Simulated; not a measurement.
A plane-wave DFT run (scalar-relativistic PAW potentials unless the input names others): input and command.

```yaml
crystal:
  lattice:
    - [0.0, 0.0, 8.8464952224]
    - [8.1361876293, 4.697430118, 0.0]
    - [-8.1361876293, 4.697430118, 0.0]
  atoms:
    - { symbol: Cs, position: [0.25, 0.3333333333, 0.3333333333] }
    - { symbol: Rb, position: [0.25, 0.6666666667, 1.0] }
    - { symbol: Cs, position: [0.25, 0.0, 0.6666666667] }
    - { symbol: Cs, position: [0.75, 0.3401829617, 1.0] }
    - { symbol: Cs, position: [0.75, 0.6666666667, 0.673516295] }
    - { symbol: Cs, position: [0.75, -0.0068496284, 0.326483705] }
basis:
  ecutwfc: 420
kpoints:
  mp_grid: { grid: [4, 6, 6] }
hamiltonian:
  xc: pbe
scf:
  occupations: { method: gaussian, width: 0.1 }
  max_iter: 5
output:
  forces: true
  eigenvalues: true
  stress: true
```

```bash
dft run input.yaml --threads 1 --pin off --max-ram 2560MiB --backend cpu --events-out ev --progress --plain --runs-dir out
```

Abridged log:
```
Pseudopotentials: kind: paw
Pseudopotential: Cs, paw, valence charge 9, recommended cutoff 420 eV (normal)
Pseudopotential: Rb, paw, valence charge 9, recommended cutoff 420 eV (normal)
Functional definition: PBE
Crystal: 6 atoms, lattice volume = 676.211 Å³
Basis set: ecut = 420 eV, 13265 PW (Γ), exchange–correlation on 120×128×128 points (8 copies of the dense FFT grid, shifted against one another)
Bands: 33, of which v1, the nominal top of the filled ones, is band 27 counted from 1 (26 counted from 0)
Symmetry: 12 space group operations
Space group: P-62m (ITA 189), of the structure as read, at distance tolerance 8.8e-5 Å
k-points: 21 of 144 (time reversal used)
Initial density: superposition of atomic densities (neutral atoms: chi_scale 0, normalization atom), corrected by the library's trained network
Initial wavefunctions: pseudopotential atomic-orbital guess
Functional: x = pbe(κ = 0.804, μ = 0.21951497), c = pbe(β = 0.06672455)
SCF iter   1: F=—  HF=-31621.196348 eV  |F-HF|=—  |Δ(HF+E_count)|=         —  Δρ=5.56e-4  dr2=1.67e-2  ethr=1.77e-3  ⟨swp⟩=8.5  Hψ=3096  notcnv=0
SCF iter   2: F=—  HF=-31621.195515 eV  |F-HF|=—  |Δ(HF+E_count)|=   8.32e-4  Δρ=3.81e-4  dr2=9.64e-3  ethr=3.10e-5  ⟨swp⟩=2.6  Hψ=1434  notcnv=0
SCF iter   3: F=—  HF=-31621.194072 eV  |F-HF|=—  |Δ(HF+E_count)|=   1.44e-3  Δρ=1.92e-4  dr2=1.97e-3  ethr=1.79e-5  ⟨swp⟩=10.6  Hψ=5125  notcnv=0
SCF iter   4: F=—  HF=-31621.193553 eV  |F-HF|=—  |Δ(HF+E_count)|=   5.19e-4  Δρ=7.73e-5  dr2=6.40e-5  ethr=3.65e-6  ⟨swp⟩=6.9  Hψ=3657  notcnv=0
SCF iter   5: F=—  HF=-31621.193585 eV  |F-HF|=—  |Δ(HF+E_count)|=   3.28e-5  Δρ=2.16e-5  dr2=1.76e-5  ethr=1.19e-7  ⟨swp⟩=3.9  Hψ=2855  notcnv=0
```

Question: What is wrong with this input?

Answer: The fault is too few SCF iterations (scf.max_iter: not typed → 5, the first being the value of the sound run). Setting it back cures it. The log, from which this was withheld above, says: «Error: did not converge after 5 iterations: dr2 = 1.76e-5 (threshold 1.00e-7), under the density mixer `msr1`, which `scf.mixing.algorithm: auto` chose by the deck's other keys (type `scf.mixing.algorithm: msr1` to keep it); raise `scf.max_iter`, which need not help a stalled SCF, or adjust the mixing (`scf.mixing`) or, under a smearing, its width (`scf.occupations.width` …» The run stopped without converging. A reference run on usual settings, whose relaxation ended at this geometry, converged, and the end of its own relaxation has pressure 0.00 GPa, largest force 0.002 eV/Å, no gap on the mesh.

The run took 52 s on 1 thread of Arm Neoverse V1 (shared host), peak memory 0.74 GiB.